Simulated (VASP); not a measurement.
# CaF2 (Fluorite) (Fm-3m) in VASP: further runs, part 2 of 2

VASP 6.6.1. Earlier steps stand in the parts before.

### Step 3. Phonons, LDA, target pressure 1.5 GPa, at which the enthalpy is minimised

This run uses another cell than the first one, of 12.65 Å³/atom, 0.985 times its volume.

Input file POSCAR:

```
CaF2
1.0
   -0.0000000000      2.6673359631      2.6673359631
    2.6673359631     -0.0000000000      2.6673359631
    2.6673359631      2.6673359631      0.0000000000
  Ca              F
     1     2
Direct
     0.0000000000000000    1.0000000000000000    0.0000000000000000
     0.2500000000000000    0.2500000000000000    0.2500000000000000
     0.7500000000000000    0.7500000000000000    0.7500000000000000
```

Input file INCAR.step1:

```
PREC     = Accurate       # precision mode
ENCUT    = 600            # plane-wave cutoff, eV
EDIFF    = 1E-8           # SCF threshold, eV
ISMEAR   = 0              # smearing method
SIGMA    = 0.03           # smearing width, eV
LREAL    = False          # projectors in reciprocal space
LASPH    = True           # aspherical terms in the spheres
NELM     = 80             # most SCF steps
ALGO     = Normal         # electronic algorithm
ISIF     = 3              # what is computed and relaxed
LWAVE    = False          # write WAVECAR
LCHARG   = False          # write CHGCAR
PSTRESS  = 15.0         
KPAR     = 2            
IBRION   = 2              # ionic algorithm
NSW      = 40             # ionic steps
EDIFFG   = -0.002         # ionic threshold
```

Input file INCAR.step2:

```
PREC     = Accurate       # precision mode
ENCUT    = 600            # plane-wave cutoff, eV
EDIFF    = 1E-8           # SCF threshold, eV
ISMEAR   = 0              # smearing method
SIGMA    = 0.03           # smearing width, eV
LREAL    = False          # projectors in reciprocal space
LASPH    = True           # aspherical terms in the spheres
NELM     = 80             # most SCF steps
ALGO     = Normal         # electronic algorithm
ISIF     = 2              # what is computed and relaxed
LWAVE    = False          # write WAVECAR
LCHARG   = False          # write CHGCAR
PSTRESS  = 15.0         
KPAR     = 2            
IBRION   = 6              # ionic algorithm
NFREE    = 2            
POTIM    = 0.015          # step
NSW      = 1              # ionic steps
```

Input file KPOINTS:

```
Automatic mesh
0
Gamma
  8 8 8
```

Potentials or basis: VASP PAW LDA potentials, release 64 (Ca_sv, F).

On the command line:

```console
$ cat potpaw_LDA.64/Ca_sv/POTCAR potpaw_LDA.64/F/POTCAR > POTCAR
$ cp INCAR.step1 INCAR
$ mpirun -np 2 vasp_std > vasp.out
$ cp CONTCAR POSCAR
$ cp INCAR.step2 INCAR
$ mpirun -np 2 vasp_std > vasp.out
```

OUTCAR:

```text
PREC = Accurate
   ENCUT = 600
   EDIFF = 1E-8
   ISMEAR = 0
   LREAL = False
   LASPH = True
   NELM = 80
   ISIF = 2
   PSTRESS = 15.0
   IBRION = 6
   NFREE = 2
   POTIM = 0.015
   NSW = 1

 ion  position               nearest neighbor table
   1  0.000  0.000  0.000-   3 2.30   3 2.30   3 2.30   2 2.30   3 2.30   2 2.30   2 2.30   2 2.30

   2  0.250  0.250  0.250-   1 2.30   1 2.30   1 2.30   1 2.30
   3  0.750  0.750  0.750-   1 2.30   1 2.30   1 2.30   1 2.30

  LATTYP: Found a face centered cubic cell.
 ALAT       =     5.3085781826

  Lattice vectors:

 A1 = (   0.0000000000,   2.6542890913,   2.6542890913)
 A2 = (   2.6542890913,   0.0000000000,   2.6542890913)
 A3 = (   2.6542890913,   2.6542890913,   0.0000000000)

Analysis of symmetry for initial positions (statically):
=====================================================================
 Subroutine PRICEL returns:
 Original cell was already a primitive cell.

 Routine SETGRP: Setting up the symmetry group for a
 face centered cubic supercell.

 Subroutine GETGRP returns: Found 48 space group operations
 (whereof 48 operations were pure point group operations)
 out of a pool of 48 trial point group operations.

The static configuration has the point symmetry O_h .

Analysis of symmetry for dynamics (positions and initial velocities):
=====================================================================
 Subroutine PRICEL returns:
 Original cell was already a primitive cell.

 Routine SETGRP: Setting up the symmetry group for a
 face centered cubic supercell.

 Subroutine GETGRP returns: Found 48 space group operations
[... 319 lines left out ...]
  free energy    TOTEN  =       -19.00687062 eV

  energy without entropy =      -19.00687062  energy(sigma->0) =      -19.00687062

 E-fermi :  -0.7098     XC(G=0): -10.8063

 val. band max:       -0.8718247895   @ k =   0.0000   0.5000   0.5000
 cond. band min:       6.5451906083   @ k =   0.0000   0.0000   0.0000
 fundamental gap:      7.4170153978
 Fermi energy:        -0.7098201350

 k-point     1 :       0.0000    0.0000    0.0000
  band No.  band energies     occupation
      1     -35.9197      2.00000
      2     -20.6222      2.00000
      3     -19.6626      2.00000
      4     -17.1573      2.00000
      5     -17.1563      2.00000
      6     -17.1557      2.00000
[... 433 lines left out ...]
      3     -20.4392      2.00000
      4     -17.2615      2.00000
      5     -16.9554      2.00000
      6     -16.6172      2.00000
[... 8 lines left out ...]
     15       9.4250      0.00000
     16       9.8887      0.00000

 [... further k-points ...]

------------------------ aborting loop because EDIFF is reached ----------------------------------------

  FORCE on cell =-STRESS in cart. coord.  units (eV):
  Direction    XX          YY          ZZ          XY          YZ          ZX
  --------------------------------------------------------------------------------------
  -------------------------------------------------------------------------------------
  Total        0.3589347      0.3576582      0.3576582      0.0000000      0.0603006      0.0000000
  in kB       15.3762818     15.3216006     15.3216006      0.0000000      2.5831990      0.0000000
  external PRESSURE =       0.3398277 kB  Pullay stress =      15.0000000 kB
[... 22 lines left out ...]
  energy  without entropy=      -19.0068706156  energy(sigma->0) =      -19.00687062

  enthalpy is  TOTEN    =       -18.6567196415 eV   P V=        0.3501509741

 INTERNAL STRAIN TENSORS FROM DISPLACED ATOMS
 ============================================

 INTERNAL STRAIN TENSOR FOR ION    1 for displacements in x,y,z  (eV/Angst):
          X           Y           Z          XY          YZ          ZX
  --------------------------------------------------------------------------------
  x     0.00000     0.00000     0.00000     0.00000     0.00000     0.00000
  y     0.00000     0.00000     0.00000     0.00000     0.00000     0.00000
  z     0.00000     0.00000     0.00000     0.00000     0.00000     0.00000

 INTERNAL STRAIN TENSOR FOR ION    3 for displacements in x,y,z  (eV/Angst):
          X           Y           Z          XY          YZ          ZX
  --------------------------------------------------------------------------------
  x     0.00000     0.00000     0.00000     0.00000     4.02010     0.00000
  y    -0.00000     0.00000    -0.00000     0.00000     0.00000     4.02010
  z    -0.00000    -0.00000     0.00000     4.02010     0.00000     0.00000

 Eigenvectors and eigenvalues of the dynamical matrix
 ----------------------------------------------------

   1 f  =   10.441537 THz    65.606113 2PiTHz  348.292188 cm-1    43.182708 meV
             X         Y         Z           dx          dy          dz
      0.000000  0.000000  0.000000     0.000000    0.000000    0.000000
      1.327145  1.327145  1.327145    -0.306252    0.035644    0.636348
      3.981434  3.981434  3.981434     0.306252   -0.035644   -0.636348
[... 43 lines left out ...]
   9 f/i=    0.000828 THz     0.005200 2PiTHz    0.027605 cm-1     0.003423 meV
             X         Y         Z           dx          dy          dz
      0.000000  0.000000  0.000000     0.040211   -0.092162   -0.709448
      1.327145  1.327145  1.327145     0.027680   -0.063441   -0.488360
      3.981434  3.981434  3.981434     0.027680   -0.063441   -0.488360

 ELASTIC MODULI CONTR FROM IONIC RELAXATION (kBar)
 Direction    XX          YY          ZZ          XY          YZ          ZX
 --------------------------------------------------------------------------------
 XX          -0.0000     -0.0000     -0.0000      0.0000     -0.0000      0.0000
 YY          -0.0000     -0.0000     -0.0000      0.0000     -0.0000      0.0000
 ZZ          -0.0000     -0.0000     -0.0000     -0.0000     -0.0000      0.0000
 XY           0.0000      0.0000     -0.0000   -163.3818      0.0000      0.0000
 YZ          -0.0000     -0.0000     -0.0000      0.0000   -163.3818      0.0000
 ZX           0.0000      0.0000      0.0000      0.0000      0.0000   -163.3818
 --------------------------------------------------------------------------------
```

OUTCAR.step1:

```text
PREC = Accurate
   ENCUT = 600
   EDIFF = 1E-8
   ISMEAR = 0
   LREAL = False
   LASPH = True
   NELM = 80
[... 757 lines left out ...]
  --------------------------------------------------------------------------------------
  -------------------------------------------------------------------------------------
  Total        0.3501738      0.3501738      0.3501738      0.0000000      0.0000000      0.0000000
  in kB       15.0009794     15.0009794     15.0009794      0.0000000      0.0000000      0.0000000
  external PRESSURE =       0.0009794 kB  Pullay stress =      15.0000000 kB
[... 22 lines left out ...]
  energy  without entropy=      -19.0093480686  energy(sigma->0) =      -19.00934807

  enthalpy is  TOTEN    =       -18.6591970944 eV   P V=        0.3501509741

 reached required accuracy - stopping structural energy minimisation
```

OSZICAR.step1:

```text
N       E                     dE             d eps       ncg     rms          rms(c)
DAV:   1     0.238901337053E+03    0.23890E+03   -0.15299E+04   928   0.172E+03
[... 30 lines left out ...]
DAV:   3    -0.190093658855E+02    0.16717E-03   -0.32747E-04  1336   0.232E-01    0.359E-02
DAV:   4    -0.190093433573E+02    0.22528E-04   -0.21546E-04  1488   0.119E-01    0.138E-02
DAV:   5    -0.190093439114E+02   -0.55414E-06   -0.33453E-06  1032   0.190E-02    0.126E-02
DAV:   6    -0.190093480809E+02   -0.41695E-05   -0.69159E-06  1528   0.213E-02    0.309E-03
DAV:   7    -0.190093480501E+02    0.30806E-07   -0.36075E-07  1192   0.800E-03    0.704E-04
DAV:   8    -0.190093480685E+02   -0.18411E-07   -0.49975E-08  1384   0.259E-03    0.111E-04
DAV:   9    -0.190093480686E+02   -0.52296E-10   -0.17444E-09   496   0.410E-04
   3 F= -.18659197E+02 E0= -.18659197E+02  d E =-.269059E-02
```

It took 1.7 min on 2 MPI ranks of Intel Xeon Platinum 8259CL at 2.50GHz (Skylake/Cascade Lake), shared host; peak memory 0.23 GiB.

What came out:

```
Relaxed volume                                          : 12.47 Å³/atom
Relaxed cell                                            : a = 3.754 Å, b = 3.754 Å, c = 3.754 Å, α = 60.00°, β = 60.00°, γ = 60.00°
Space group after relaxing (to 0.05 Å)                  : Fm-3m (No. 225)
Highest phonon frequency at Γ, LO-TO splitting left out : 348 cm⁻¹
```

Step by step:
```csv
step,energy change (eV),largest force (eV/Å),pressure (GPa),volume (Å³)
1,0.0000,0.0000,-0.04,37.95
2,0.0036,0.0000,1.81,37.29
3,0.0025,0.0000,1.50,37.40
```

Final structure:
```yaml
crystal:
  lattice:
    - [0.00000, 2.65429, 2.65429]
    - [2.65429, 0.00000, 2.65429]
    - [2.65429, 2.65429, 0.00000]
  atoms:
    - { symbol: Ca, position: [0.00000, 0.00000, 0.00000] }
    - { symbol: F, position: [0.25000, 0.25000, 0.25000] }
    - { symbol: F, position: [0.75000, 0.75000, 0.75000] }
```

Phonon frequencies in cm⁻¹ (negative: imaginary):
```
              q point                    frequencies
(0.000, 0.000, 0.000)  0 0 0 294 294 294 348 348 348
```
